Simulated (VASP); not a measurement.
## VASP inputs for CuCl (strained database structure)

INCAR

```
PREC = Accurate
LWAVE = .FALSE.
SIGMA = 0.02
LREAL = .FALSE.
ISMEAR = -1
ENCUT = 520
EDIFF = 1E-7
LCHARG = .FALSE.
NSW = 0
NELM = 120
ISIF = 2
IBRION = -1
GGA = PE
NBANDS = 16
LASPH = .TRUE.
```

KPOINTS

```
KPOINTS created by Atomic Simulation Environment
0
Gamma
8 8 8
0 0 0
```

KPOINTS_OPT

```
special points
6
Reciprocal
0.0000000000 0.0000000000 0.0000000000 1
0.4999999990 0.4999681967 -0.0000318023 1
0.6249920489 0.6249522960 0.2499602471 1
0.7499761490 0.3749284471 0.3749522981 1
0.4999840994 0.4999522971 0.4999681977 1
0.7499840988 0.4999363964 0.2499522976 1
```

POSCAR

```
Cu Cl
 1.0000000000000000
     1.8533061339017758    1.0700067952989749    3.1817067249000002
    -1.8533061339017758    1.0700067952989749    3.1817067249000002
     0.0000000000000000   -2.1400135905979498    3.1817067249000002
 Cu  Cl
   1   1
Cartesian
  0.0000000000000000 -0.0000000000000001  9.5178500815393825
 -0.0000000000000000 -0.0000000000000000  2.2512830938657213
```

VASP ran with the recommended PBE PAW datasets (18 valence electrons in the cell).

Problem. Predict the results.

Solution. gap between bands v and c 0.63 eV; least direct gap 0.63 eV; pressure 2.9 GPa.

Band v is the last that the valence electrons fill when counted band by band, and c is the next. Levels in eV from the top of v:

```csv
point,v−1,v,c,c+1
Γ,-0.05,0.00,0.63,6.35
X,-1.22,-1.19,3.32,4.63
K,-1.13,-0.97,4.44,5.09
L,-0.72,-0.72,3.28,6.76
W,-1.22,-0.87,4.96,5.53
```

The PBE single point behind this (2 atoms in its input) took 44 s (wall time) on one MPI rank of Intel Xeon Platinum 8488C. Command: `mpirun -np 1 vasp_std`. The host was shared, so the time is rough.
